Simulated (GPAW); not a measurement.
# PtS2 (P-3m1) in GPAW: equation of state

Aim: energy against volume of PtS2 in PBE, for its equilibrium volume and stiffness.

Program: GPAW 26.7.0. These are calculated values, not measurements. Logs are shortened: lines on timing, memory, paths and dates and some standing lists are left out, and cuts for length are marked. The log counts tension as positive stress, the text compression.

### Step 1. The structure

The structure is trigonal, space group P-3m1 (No. 164). The conventional cell has a = 3.543 Å, b = 3.543 Å, c = 5.039 Å, α = 90.00°, β = 90.00°, γ = 120.00°. Pt (site symmetry -3m) is surrounded by 6 S at 2.34 Å. S (site symmetry 3m) is surrounded by 3 Pt at 2.34 Å.

### Step 2. Equation of state, PBE

Input file run.py:

```python
from ase import Atoms
from ase.eos import EquationOfState
from ase.io import Trajectory
from ase.units import GPa
from gpaw import GPAW, PW

atoms = Atoms(['Pt', 'S', 'S'],
              cell=[[3.5432, 0.0, 0.0],
                    [-1.7716, 3.0685012107, 0.0],
                    [0.0, 0.0, 5.0388]],
              scaled_positions=[[0.0, 0.0, 0.0],
                                [0.6666666667, 0.3333333333, 0.773],
                                [0.3333333333, 0.6666666667, 0.227]],
              pbc=True)

traj = Trajectory('eos.traj', 'w')
volumes, energies = [], []
for x in [0.94, 0.96, 0.98, 1.0, 1.02, 1.04, 1.06]:
    a = atoms.copy()
    a.set_cell(atoms.cell * x**(1 / 3), scale_atoms=True)
    calc = GPAW(mode=PW(600),
                xc='PBE',
                kpts={'size': (9, 9, 5), 'gamma': True},
                occupations={'name': 'fermi-dirac', 'width': 0.05},
                nbands=26,
                convergence={'density': 1e-05, 'energy': 1e-05},
                maxiter=150,
                txt=f'eos-{x:.2f}.txt')
    a.calc = calc
    energies.append(a.get_potential_energy(force_consistent=True))
    volumes.append(a.get_volume())
    p = -a.get_stress()[:3].mean() / GPa
    calc.write(f'eos-{x:.2f}.gpw')
    traj.write(a)
    print(f'{x:.2f} {volumes[-1]:10.4f} A^3 {energies[-1]:14.6f} eV {p:9.3f} GPa', flush=True)

v0, e0, B = EquationOfState(volumes, energies, eos='birchmurnaghan').fit()
print(f'V0 = {v0:.4f} A^3, E0 = {e0:.6f} eV, B0 = {B / GPa:.2f} GPa')
```

Potentials or basis: GPAW PAW data sets (gpaw-data 1.2.1), pw.

Command:

```bash
$ OMP_NUM_THREADS=1 python run.py
```

The log of the run:

```text
__  _  _
 | _ |_)|_||  |
 |__||  | ||/\| - 26.7.0

Input parameters:
  mode=PW(ecut=600.0),
  convergence={'density': 1e-05, 'energy': 1e-05},
  kpts=MonkhorstPack(size=(9, 9, 5), gamma=True),
  maxiter=150,
  nbands=26,
  occupations=Occupations(name='fermi-dirac', width=0.05),
  xc=XC(name='PBE')

Diagonalizing LCAO Hamiltonian
Converting LCAO to pw mode

            S

         S

       Pt

Atoms  # Å, Bohr magnetons
|   | symbol |         x |        y |        z |    initial magnetic moments |
|---|--------|-----------|----------|----------|-----------------------------|
| 0 |     Pt |  0.000000 | 0.000000 | 0.000000 | ( 0.0000,  0.0000,  0.0000) |
| 1 |      S |  1.735435 | 1.001954 | 3.815480 | ( 0.0000,  0.0000,  0.0000) |
| 2 |      S | -0.000000 | 2.003907 | 1.120458 | ( 0.0000,  0.0000,  0.0000) |

Unit cell  # Å
| periodic |         x |        y |        z |  lengths |     angles |
|----------|-----------|----------|----------|----------|------------|
|      yes |  3.470870 | 0.000000 | 0.000000 | 3.470870 |  90.000000 |
|      yes | -1.735435 | 3.005861 | 0.000000 | 3.470870 |  90.000000 |
|      yes |  0.000000 | 0.000000 | 4.935938 | 4.935938 | 120.000000 |

Number of symmetries: 12
Symmetry operations  # r_c * U_cc + t_c -> r_c
|    | kind |            matrix            |
|----|------|------------------------------|
|  0 |  σ   |  1, 1, 0,  0,-1, 0,  0, 0, 1 |
|  1 |  S6  |  1, 1, 0, -1, 0, 0,  0, 0,-1 |
|  2 |  E   |  1, 0, 0,  0, 1, 0,  0, 0, 1 |
|  3 |  C2  |  1, 0, 0, -1,-1, 0,  0, 0,-1 |
|  4 |  C2  |  0, 1, 0,  1, 0, 0,  0, 0,-1 |
|  5 |  C3  |  0, 1, 0, -1,-1, 0,  0, 0, 1 |
|  6 |  S6  |  0,-1, 0,  1, 1, 0,  0, 0,-1 |
|  7 |  σ   |  0,-1, 0, -1, 0, 0,  0, 0, 1 |
|  8 |  σ   | -1, 0, 0,  1, 1, 0,  0, 0, 1 |
|  9 |  i   | -1, 0, 0,  0,-1, 0,  0, 0,-1 |
| 10 |  C3  | -1,-1, 0,  1, 0, 0,  0, 0, 1 |
| 11 |  C2  | -1,-1, 0,  0, 1, 0,  0, 0,-1 |

BZ-sampling:
  Number of BZ points: 405
  Number of IBZ points: 50

  Monkhorst-Pack size: [9, 9, 5]
  Monkhorst-Pack shift: [0, 0, 0]

K-points  # in reciprocal-cell coordinates
|     |                                coordinates |     weight |
|-----|--------------------------------------------|------------|
|   0 | (  0.00000000,   0.00000000,   0.00000000) | 0.00246914 |
|   1 | (  0.00000000,   0.00000000,   0.20000000) | 0.00493827 |
|   2 | (  0.00000000,   0.00000000,   0.40000000) | 0.00493827 |
|   3 | (  0.11111111,   0.00000000,  -0.40000000) | 0.01481481 |
|   4 | (  0.11111111,   0.00000000,  -0.20000000) | 0.01481481 |
|   5 | (  0.11111111,   0.00000000,   0.00000000) | 0.01481481 |
|   6 | (  0.11111111,   0.00000000,   0.20000000) | 0.01481481 |
|   7 | (  0.11111111,   0.00000000,   0.40000000) | 0.01481481 |
|   8 | (  0.22222222,  -0.11111111,   0.00000000) | 0.01481481 |
|   9 | (  0.22222222,  -0.11111111,   0.20000000) | 0.02962963 |
| ... |                                            |            |
|  49 | (  0.44444444,   0.44444444,   0.40000000) | 0.02962963 |

Plane wave coefficients: 1733
Cutoff: 600.0 eV

Spin-components: 1 (collinear spins)
Bands:           26
Projectors:      16
Spin-degeneracy: 2
Datatype:        complex128

Density:
  Valence electrons: 28.0
  Components: 1
  Grid points: [20 20 28]
  Charge: 0.0  # |e|

Potential:
  Grid points: [20 20 28]

species:
  Pt:
    name:    Platinum
    Z:       78.0
    valence: 16
    core:    62
    charge:  0.0  # [|e|]
    compensation charges:
      type: gauss
      rc: 0.41  # [Å]
      lmax: 2
    cutoffs:
      filter: 2.26  # [Å]
      core: 2.26  # [Å]
    projectors
    | kind |    occ | energy [eV] | rcut [Å] |
    |------|--------|-------------|----------|
    |   6s |  1.000 |      -5.628 |    1.307 |
    |   5p |  6.000 |     -56.051 |    1.371 |
    |   6p |  0.000 |      -0.845 |    1.371 |
    |   5d |  9.000 |      -6.153 |    1.307 |
    |    s |        |      21.583 |    1.307 |
    |    d |        |      21.058 |    1.307 |

    Using partial waves for Pt as LCAO basis

  S:
    name:    Sulfur
    Z:       16.0
    valence: 6
    core:    10
    charge:  0.0  # [|e|]
    compensation charges:
      type: gauss
      rc: 0.24  # [Å]
      lmax: 2
    cutoffs:
      filter: 1.77  # [Å]
      core: 1.66  # [Å]
    projectors
    | kind |    occ | energy [eV] | rcut [Å] |
    |------|--------|-------------|----------|
    |   3s |  2.000 |     -17.254 |    0.974 |
    |   3p |  4.000 |      -7.008 |    0.979 |
    |    s |        |       9.957 |    0.974 |
    |    p |        |      20.203 |    0.979 |
    |    d |        |       0.000 |    0.900 |

    Using partial waves for S as LCAO basis

Reference energy: -522090.602563  # eV

eigensolver:
  PPCG
  Converge bands: occupied
  niter=2

density mixing:
  MSR1-Mixer
  Pratt-step length: 0.05
  Maximum mixing coefficient: 0.75
  Old densities: 10
  SVD Regularization: 0.005
  Good broyden scale: 1.0
  Trust region scale: 1.0
  Backstep threshold: 4.0
  History deletion threshold: 6.0
  Fourier metric: weight=20.0, sigma=0.015

occupation numbers:
  Fermi-Dirac:
    width: 0.0500  # eV

poisson solver:
  ecut: 4800.0  # eV

xc functional:
  name: PBE with 2 nearest neighbor stencil

convergence criteria:
- Maximum integral of absolute [dens]ity change: 1e-05 electrons / valence electron
- Maximum [total energy] change in last 3 cyles: 1e-05 eV / valence electron
- Maximum integral of absolute [eigenst]ate change: 4e-08 eV^2 / valence electron
maximum number of iterations: 150

SCF iterations
|iter     | |      energy | eigst |  dens |
|---------|-|-------------|-------|-------|
|iter:   1| |  -16.709408 | +0.41 |       |
|iter:   2| |  -16.185765 | -1.67 | -1.05 |
|iter:   3| |  -15.171725 | -1.55 | -1.12 |
|iter:   4| |  -15.147011 | -3.17 | -1.62 |
|iter:   5| |  -15.133097 | -3.25 | -1.84 |
|iter:   6| |  -15.133165 | -4.69 | -2.79 |
|iter:   7| |  -15.133256c| -5.10 | -3.24 |
|iter:   8| |  -15.133261c| -6.35 | -3.95 |
|iter:   9| |  -15.133262c| -7.46c| -4.52 |
|iter:  10| |  -15.133262c| -8.15c| -5.33c|

Converged in 10 steps
Energy contributions relative to reference atoms: (reference = -522090.602563)

Energy contributions:
  Kinetic:          27.730017
  Coulomb:         -25.694294
  Zero:             -0.353483
  External:          0.000000
  Xc:              -16.815501
  Entropy:          -0.000003
  Spinorbit:         0.000000
  ----------------------------
  Free energy:     -15.133263
  Extrapolated:    -15.133262

dipole moment: (-6.032498, -10.448593, -17.157682)  # |e|*Ang

Fermi level: 8.865
Eigenvalues  # (at kpt = [0.000, 0.000, 0.000])
| band index |      eig [eV] | occ [0-2] |
|------------|---------------|-----------|
|          0 |       -45.859 |     2.000 |
|        ... |               |           |
|          6 |         0.749 |     2.000 |
|          7 |         0.892 |     2.000 |
|          8 |         3.953 |     2.000 |
|          9 |         3.953 |     2.000 |
|         10 |         6.419 |     2.000 |
|         11 |         7.150 |     2.000 |
|         12 |         7.150 |     2.000 |
|         13 |         8.156 |     2.000 |
|         14 |        10.954 |     0.000 |
|         15 |        10.954 |     0.000 |
|         16 |        13.039 |     0.000 |
|         17 |        14.633 |     0.000 |
|         18 |        16.172 |     0.000 |
|         19 |        16.172 |     0.000 |
|         20 |        20.615 |     0.000 |
|         21 |        21.067 |     0.000 |
|        ... |               |           |
|         25 |        22.382 |     0.000 |

Gap: 1.056 eV
Transition (v -> c):
  (s=0, k=12, n=13, [0.22, 0.00, -0.20]) -> (s=0, k=22, n=14, [0.33, 0.00, -0.20])
Direct/indirect transitions are different
Direct gap: 1.104 eV
Transition at: (s=0, k=12, n=13, [0.22, 0.00, -0.20])

Stress tensor  # eV/Ang^3
|         x |         y |         z |
|-----------|-----------|-----------|
| -0.166931 |  0.000000 |  0.000000 |
|  0.000000 | -0.166931 |  0.000000 |
|  0.000000 |  0.000000 | -0.120701 |

# Writing to eos-0.94.gpw (mode='')
```

Run time: 4.5 min. Hardware: 1 thread of Arm Neoverse V2, shared host; peak memory 0.31 GiB.

Results:

```yaml
Equilibrium_volume: "19.77 Å³/atom (rough: see the caveat)"
Bulk_modulus_at_fixed_shape_and_positions: 123 GPa (rough)
```

Energy against volume, from the lowest point:
| volume (Å³/atom) | energy (meV/atom) |
| --- | --- |
| 17.165 | 169.63 |
| 17.531 | 119.49 |
| 17.896 | 79.36 |
| 18.261 | 48.22 |
| 18.626 | 25.15 |
| 18.992 | 9.32 |
| 19.357 | 0.00 |

Caveat: the minimum lies near or beyond the end of the volumes run; the cell was scaled at fixed shape and fractional positions, which overstates the stiffness of a crystal with free parameters, most of all of layers and chains.
